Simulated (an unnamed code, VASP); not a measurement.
## Mg2Sb: VASP beside the unnamed code

INCAR

```
SYSTEM = Mg2Sb
ALGO = Normal
EDIFF = 1E-7
ENCUT = 520
GGA = PE
ISIF = 2
ISMEAR = -1
LASPH = .True.
LCHARG = .False.
LREAL = .False.
LWAVE = .False.
NBANDS = 18
NELM = 80
PREC = Accurate
SIGMA = 0.05
```

File KPOINTS:

```
k-points
0
Gamma
  9 9 2
  0 0 0
```

Contents of POSCAR:

```
Mg2Sb
1.0
    3.3162560254      0.0000000000      0.0000000000
   -1.6581280127      2.8719619634      0.0000000000
    0.0000000000      0.0000000000     15.4747050000
Sb Mg
2 4
Direct
    0.6666666667      0.3333333333      0.7500000000
    0.3333333333      0.6666666667      0.2500000000
    0.3333333333      0.6666666667      0.5816770000
    0.3333333333      0.6666666667      0.9183230000
    0.6666666667      0.3333333333      0.0816770000
    0.6666666667      0.3333333333      0.4183230000
```

Contents of input.yaml:

```yaml
crystal:
  lattice:
    - [3.3162560254, 0.0, 0.0]
    - [-1.6581280127, 2.8719619634, 0.0]
    - [0.0, 0.0, 15.474705]
  atoms:
    - { symbol: Sb, position: [0.6666666667, 0.3333333333, 0.75] }
    - { symbol: Sb, position: [0.3333333333, 0.6666666667, 0.25] }
    - { symbol: Mg, position: [0.3333333333, 0.6666666667, 0.581677] }
    - { symbol: Mg, position: [0.3333333333, 0.6666666667, 0.918323] }
    - { symbol: Mg, position: [0.6666666667, 0.3333333333, 0.081677] }
    - { symbol: Mg, position: [0.6666666667, 0.3333333333, 0.418323] }
hamiltonian:
  xc: pbe
  pseudopotentials: { kind: paw }
kpoints:
  mp_grid: { grid: [9, 9, 2] }
scf:
  occupations: { method: fermi_dirac, width: 0.05 }
output:
  forces: true
  stress: true
  eigenvalues: true
  write_density: true
  write_potential: true
  elf: true
  volumetric_format: npy
```

The cell comes from a database or a generator and needn't be the stable form of this composition.

Alike in both runs: task single point; functional PBE; k mesh 9 × 9 × 2; occupations fermi-dirac, width 0.05 eV; no spin polarisation.

|  | VASP | unnamed code |
| --- | --- | --- |
| version | VASP 6.6.1 | unnamed code |
| potentials or method | VASP PAW PBE potentials, release 64 (Sb, Mg) | unnamed-code PAW |
| plane-wave cutoff (eV) | 520 | 420 |
| valence electrons in the cell | 18 | 70 |

VASP gave:

- gap on the k mesh at the Fermi level (eV): none
- pressure (GPa): 0.0
- largest component of the traceless stress (GPa): 0.03
- rms of the force components (eV/Å): 0.004

Problem. What did the unnamed code give for the same quantities?

Solution. gap on the k mesh at the Fermi level (eV): none; pressure (GPa): 0.0; largest component of the traceless stress (GPa): 0.06; rms of the force components (eV/Å): 0.001.

Atom by atom the forces differ by 0.003 eV/Å (rms over components). A gap of «none» marks a metal or a gap that the smearing closes. The two sets of potentials don't hold the same shells in valence.

The runs have no spin-orbit coupling, so splittings on Sb are missing.

Run times:

- unnamed code: 4.8 s of wall time on 2 threads of an Arm Neoverse V2, started by `dft run input.yaml --threads 2 --pin off --max-ram 5120MiB --backend cpu --events-out ev --progress --plain --runs-dir out`.

Each time is that of a single run on a shared host, so it is rough. A time includes anything else that the run computed. The unnamed code was a development build. These times show the scale of the cost.
